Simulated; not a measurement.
# MgSe under changes of volume

One of the cells (26.170 Å³/atom); the others are scaled copies at fixed shape and fractional positions:

```xyz
2
Lattice="0.0000 2.9689 2.9689 2.9689 0.0000 2.9689 2.9689 2.9689 0.0000" Properties=species:S:1:pos:R:3 pbc="T T T"
Se    4.4534    4.4534    4.4534
Mg    0.0000    0.0000    0.0000
```

The cell comes from a database or a generator and needn't be the stable form of this composition.

```yaml
Program: an electronic-structure code
Functional: HSE06
Potentials_or_basis: built-in PAW
Cutoff: "420 eV (not typed: the program's choice for these potentials)"
k_mesh: 6 × 6 × 6
Occupations: fermi-dirac, width 0.05 eV
Spin: no spin polarisation
```

```tsv
volume (Å³/atom)	energy over the lowest point (meV/atom)	pressure (GPa)	gap on the mesh (eV)
24.600	20.36	3.9	3.94
25.123	9.67	2.6	3.84
25.646	3.01	1.5	3.74
26.170	0.00	0.4	3.64
26.693	?	?	?
27.216	3.58	-1.4	3.46
27.740	9.57	-2.2	3.37
```

What does the run at 26.693 Å³/atom give?

Energy over the lowest point 0.30 meV/atom; pressure -0.6 GPa; gap on the mesh 3.55 eV.

Worked out: A Birch-Murnaghan fit of order 3 (a polynomial in V^(-2/3)) to the other rows has its minimum at 26.38 Å³/atom with B0 = V·E''(V) = 49 GPa and B' = 4.1. It gives 0.30 meV/atom at 26.693 Å³/atom, against the run's 0.30, and -dE/dV = -0.6 GPa, against -0.6. A straight line through the other rows of the gap, of slope -4.75 eV per unit of ln V (its deformation potential), gives 3.55 eV, against the run's 3.55.

Energies are extrapolated to zero smearing.

Caveats: the PAW data sets come from PBE, with cores solved anew for the run's functional, which leaves a small shift of forces and pressure; the thresholds are loose for stress.

Spin-orbit coupling on Se is left out.

Run times: 7 timed runs behind this (HSE06 single point; inputs of 2 atoms) needed 12 to 19 s of wall time each (median 15 s), on one NVIDIA H100 GPU, with 2 threads of AMD EPYC 7R13 (Zen 3). The hosts were shared with other jobs. The program was a development build.
